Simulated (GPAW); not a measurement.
MgSe, 2 atoms in the cell. Symmetry: F-43m, No. 216, cubic system. The conventional cell has a = 5.938 Å, b = 5.938 Å, c = 5.938 Å, α = 90.00°, β = 90.00°, γ = 90.00°. Around Se (site symmetry -43m) lie 4 Mg at 2.57 Å. Mg (site symmetry -43m) is surrounded by 4 Se at 2.57 Å. The cell comes from a database or a generator and needn't be the stable form of this composition.

```yaml
Program: GPAW 26.7.0
Task: single point
Functional: PBE
Potentials_or_basis: GPAW PAW data sets (gpaw-data 1.2.1)
Cutoff: 800 eV
Basis: pw
k_mesh: 8 × 8 × 8
Occupations: fermi-dirac, width 0.05 eV
Spin: no spin polarisation
Maxiter: 150
```

Potentials or basis: GPAW PAW data sets (gpaw-data 1.2.1), pw.

Launch:

```bash
$ OMP_NUM_THREADS=1 python run.py
```

Hardware: 1 thread of Intel(R) Xeon(R) Platinum 8375C CPU @ 2.90GHz (Ice Lake) (shared host).

Problem. How long does it take, and how much memory?

Solution. Run time: 26 s on 1 thread of Intel(R) Xeon(R) Platinum 8375C CPU @ 2.90GHz (Ice Lake) (shared host), peak memory 0.19 GiB. Counts: scf iterations 9, plane waves 2733, bands 16, k points 29.
